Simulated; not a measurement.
**SrCrO3 (Pm-3m): scan of the Hubbard U**

What does the Hubbard U change in SrCrO3 (Pm-3m)? Aim: a scan of the Hubbard U, for SrCrO3 (Pm-3m), run from a script.

All numbers are computed with an electronic-structure code through its Python package. Level of theory: DFT PBEsol+U, plane waves, PAW.

## (1) The structure

It takes space group Pm-3m (No. 221, cubic). Conventional cell: a = 3.893 Å, b = 3.893 Å, c = 3.893 Å, α = 90.00°, β = 90.00°, γ = 90.00°. Sr (site symmetry m-3m) is surrounded by 12 O at 2.75 Å. Cr (site symmetry m-3m) has 6 O at 1.95 Å as nearest neighbours. O (site symmetry 4/mmm) has 2 Cr at 1.95 Å and 4 Sr at 2.75 Å as nearest neighbours.

The script reads srcro3.extxyz:

```xyz
5
Lattice="3.893204 0.0 0.0 0.0 3.893204 0.0 0.0 0.0 3.893204" Properties=species:S:1:pos:R:3:initial_magmoms:R:1 pbc="T T T"
Sr    1.94660200    1.94660200    1.94660200  0.00
Cr    0.00000000    0.00000000    0.00000000  2.10
O     1.94660200    0.00000000    0.00000000  0.00
O     0.00000000    1.94660200    0.00000000  0.00
O     0.00000000    0.00000000    1.94660200  0.00
```

## (2) Script

srcro3_plus_u.py reads:

```python
"""DFT+U scan for SrCrO3."""

import dft as az
import numpy as np

params = {
    "ecut": 420,
    "k_density": 3.1,
}


def count_gap(report):
    # lowest empty less highest filled band, counting bands; zero where they overlap
    return max(report.get("gap_by_band_count_ev") or 0.0, 0.0)

system = az.Crystal.from_extxyz("srcro3.extxyz")

model = (
    system.calculation()
    .occupations(az.OccupationsMethod.FERMI_DIRAC)
    .functional(az.Functional.PBESOL)
    .spin(az.SpinTreatment.COLLINEAR)
    .basis(params["ecut"])
    .kpoints(density=params["k_density"])
    .band_table()
)
rows = []
for u in [2.0, 4.0, 6.0, 8.0]:
    data = model.hubbard("Cr", "d", u_eff=u).run(threads=1).report
    shell = data["hubbard"]["n_scf"]
    rows.append((u, count_gap(data), sum(shell) / len(shell), max(abs(m) for m in data["site_moments_mub"]), data["n_iterations"]))
print("      U_eff eV  gap by band count eV  Cr d occupation (projector)  largest moment muB      iterations")
for row in rows:
    print(f"{str(row[0]):>14s}  {row[1]:20.3f}  {row[2]:27.4f}  {row[3]:18.3f}  {row[4]:14d}")
print("eigenvalues of the first occupation matrix at the last U, by spin:")
for channel in data["hubbard"]["n_eig"][0]:
    print("  ", " ".join(f"{n:.3f}" for n in channel))
```

## (3) Running it

The run is started by

```console
> python srcro3_plus_u.py
```

The program printed:

```text
      U_eff eV  gap by band count eV  Cr d occupation (projector)  largest moment muB      iterations
           2.0                 0.000                       4.3896               1.798              17
           4.0                 0.000                       4.3382               2.021              19
           6.0                 0.000                       4.2846               2.233              22
           8.0                 0.000                       4.2279               2.372              16
eigenvalues of the first occupation matrix at the last U, by spin:
   0.332 0.332 0.960 0.960 0.960
   0.080 0.080 0.080 0.222 0.222
```

Wall time 3.4 min (1 thread of Arm Neoverse V1, shared host); peak memory 0.72 GiB.

## (4) Run by run

The 4 runs, in the order started:

```csv
run,U (eV),energy (eV/atom),moment (μB/cell),SCF cycles,CPU time (s)
1,2.0,-1705.3296,2.00,25,64
2,4.0,-1704.9975,2.01,26,57
3,6.0,-1704.7119,2.02,30,67
4,8.0,-1704.4694,2.03,17,12
```

Energies are free energies F = E - TS of the smeared occupations. Totals hang on method, basis and potentials, so only like runs compare.

## (5) Summary of results

```
     quantity  value
runs compared      4
```

In words: From U = 2 to 8 eV the largest site moment goes from 1.80 to 2.37 μB. Notes:
- The magnetic order follows from the starting moments and needn't be the lowest.
- For a metal this k-point mesh is coarse: on a finer one energies can move by several to tens of meV an atom and pressures by half a GPa or more, differences at one mesh by less.
- With one magnetic atom the cell can hold only ferromagnetic order.
- The structure comes from a database of computed cells and needn't be a stable or known phase.
- Shell occupations and the effect of U depend on the projectors; a run with no .spin step is spin-unpolarised, and each U may end in a state that isn't the lowest.
